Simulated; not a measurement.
## RbVCl₃: which magnetic order is lowest?

```
CELL_PARAMETERS angstrom
7.05100 0.00000 0.00000
-3.52550 6.10635 0.00000
0.00000 0.00000 5.98500
ATOMIC_POSITIONS crystal
Rb 0.33333 0.66667 0.75000
Rb 0.66667 0.33333 0.25000
V 0.00000 0.00000 0.00000
V 0.00000 0.00000 0.50000
Cl 0.16400 0.32800 0.25000
Cl 0.83600 0.16400 0.75000
Cl 0.67200 0.83600 0.25000
Cl 0.83600 0.67200 0.75000
Cl 0.16400 0.83600 0.25000
Cl 0.32800 0.16400 0.75000
```

Computed with plane-wave PAW DFT: r2SCAN with U_eff = 1.0 eV on V d (all-electron-ortho-atomic projectors), 500 eV cutoff, 5×5×5 Γ-centred mesh, fermi-dirac occupations of width 0.050 eV. The atoms are fixed and numbered as listed; spin is collinear, without spin-orbit coupling.

Different starts of the self-consistent cycle ended in different solutions. Their moments in μB:

```tsv
state	V3	V4	other atoms together	size of the net moment a cell
A	2.45	-2.45	0.00	0.00
B	2.50	2.50	0.07	6.00
C	0.00	0.00	0.00	0.00
```

Site moments are taken in small spheres that don't touch (radius about 0.4 of the atom's shortest bond), so those of the magnetic atoms read low, and they needn't add up to the net moment. State C was run without spin polarisation.

Rank the states by energy at zero smearing.

State A (antiparallel, compensated) is lowest; B (parallel moments) lies 27 meV above it, C (without moments) lies 575 meV above it, all counted an atom of the cell.

Which states have a gap on the mesh, and what pressure does each exert on this cell?

A: gap 3.35 eV, -0.1 GPa; B: gap 2.08 eV, 0.5 GPa; C: no gap, -2.6 GPa (positive in compression). Moments take up room: without them the pressure is lower, so that state wants a smaller cell.

What do states B and A say about the exchange?

Between B and A the moments keep their size (2.50 against 2.45 μB in the mean), so the difference mostly measures the exchange between the flipped sites: the antiparallel order gains 136 meV for each V atom. The nearest flipped pair stands 2.99 Å apart. Flipped pairs are linked through Cl; the widest V–Cl–V angle among the nearer links is 74°, at 2.99 Å between the metal atoms. Links near a right angle give weak superexchange that is often ferromagnetic, yet here the antiparallel order wins.

How much does the cell gain by forming moments?

575 meV an atom of the cell, or 2877 meV for each V atom, against state C, which has none. A run without spin would miss this and give wrong energies and forces. That state isn't the paramagnet, which keeps its moments, so this is no ordering energy, and a U raises it further by its penalty on part-filled orbitals.

The cell is that of a Crystallography Open Database entry, unchanged.

Caveats: only orders that fit this cell and collinear spins were tried, so the true order may need a larger cell or canted moments; atoms and cell are not relaxed, and each state would relax in its own way; the U is a value in common use, not computed for this crystal; the k mesh is coarse, so differences of a few meV are uncertain where a state is a metal; one start a pattern, so a lower state of the same pattern may exist.
